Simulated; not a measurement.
Crystal: Sn2Pt.

```xyz
3
Lattice="0.0000 3.2125 3.2125 3.2125 0.0000 3.2125 3.2125 3.2125 0.0000" Properties=species:S:1:pos:R:3 pbc="T T T"
Pt    0.0000    0.0000    0.0000
Sn    4.8187    4.8187    4.8187
Sn    1.6062    1.6062    1.6062
```

* Program: an electronic-structure code
* Task: single point
* Functional: PBEsol
* Potentials or basis: built-in PAW
* Cutoff: 420 eV (not typed: the program's choice for these potentials)
* k mesh: 7 × 7 × 7
* Occupations: fermi-dirac, width 0.05 eV
* Spin: no spin polarisation

On this cell: pressure 1.7 GPa; largest force zero by symmetry; band gap on the k mesh none (metal or under the smearing width).

The same run follows on a disturbed copy (atoms moved at random, drawn with an rms of 0.05 Å):

```
CELL_PARAMETERS angstrom
0.00000 3.21250 3.21250
3.21250 0.00000 3.21250
3.21250 3.21250 0.00000
ATOMIC_POSITIONS crystal
Pt 0.00399 0.99779 0.99208
Sn 0.74753 0.74484 0.75776
Sn 0.24811 0.24053 0.26066
```

**Question.** What does the disturbed cell give?

**Answer.** The energy (extrapolated to zero smearing) moves by +5.3 meV/atom; pressure 1.9 GPa; largest force 0.480 eV/Å; band gap on the k mesh none (metal or under the smearing width).

Forces in eV/Å, atoms in the order of the input:
```
Pt   0.295  0.264 -0.271
Sn  -0.151 -0.062  0.063
Sn  -0.145 -0.201  0.208
```

Stress tensor (GPa, compression positive):
```
 1.85  0.31 -0.30
 0.31  1.86 -0.04
-0.30 -0.04  1.86
```

Caveats: the PAW data sets come from PBE, with cores solved anew for the run's functional, which leaves a small shift of forces and pressure.

Time and hardware: of two timed runs behind this (PBEsol single point; inputs of 3 atoms), the shorter took 2.2 s of wall time and the longer 20 s, on one thread of Intel Xeon at 2.3 GHz. Launch command: `dft run input.yaml --threads 1 --pin off --max-ram 3584MiB --backend cpu --events-out ev --progress --plain --runs-dir out`. The hosts were shared with other jobs. The program was a development build.
